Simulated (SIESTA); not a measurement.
Runs of SIESTA 5.4.2 on Al2O3 (Corundum). It takes space group R-3c (No. 167, trigonal). Conventional cell: a = 4.760 Å, b = 4.760 Å, c = 12.996 Å, α = 90.00°, β = 90.00°, γ = 120.00°. Around Al (site symmetry 3) lie 6 O at 1.85 to 1.97 Å. O (site symmetry 2) has 4 Al at 1.85 to 1.97 Å as nearest neighbours. 

```csv
level,potentials or basis,energy shift,gap on the mesh (eV),pressure (GPa),largest force (eV/Å)
PBE,"PseudoDojo 0.4 standard (PBE files), TZP (energy shift 0.003 Ry)",0.003 Ry,6.26,7.4,0.11
PBE,"PseudoDojo 0.4 standard (PBE files), DZ (energy shift 0.003 Ry)",0.003 Ry,6.02,18.2,0.69
BLYP,"PseudoDojo 0.4 standard (PBE files), DZP (energy shift 0.003 Ry)",0.003 Ry,6.53,14.7,(a)
PBE,"PseudoDojo 0.4 standard (PBE files), DZP (energy shift 0.003 Ry)",0.003 Ry,(b),8.5,0.03
PBE,"PseudoDojo 0.4 standard (PBE files), SZ (energy shift 0.01 Ry)",0.01 Ry,5.62,28.6,0.68
```

Alike in all rows: task band structure; no spin polarisation; cell as given; k mesh 7 × 7 × 7; smearing fermi-dirac 0.05 eV; grid cutoff 800 Ry.

Estimate the missing entries.

(a) 0.16; (b) 6.24.

Caveats: the basis of atomic orbitals isn't converged, which shifts pressures, moduli and gaps; the basis has no polarisation orbitals (some runs); so large a pressure means that the cell lies far from this level's equilibrium, or that cutoff or potentials fall short (some runs); the potentials were made for another functional, which shifts forces and pressure (some runs); the pressure on the cell as given is tens of GPa (some runs).

Wall times with 10 atoms in the input: PBE band structure (4 runs), 38 s to 20 min each; BLYP band structure, 13 min. They ran on one thread of Arm Neoverse V1 or Intel Xeon Platinum 8259CL (Skylake/Cascade Lake). Launch command of the longest: `siesta Al2O3.fdf > Al2O3.out 2>&1`. Each time covers all that its run computed. The hosts were shared with other jobs, which can slow a run.
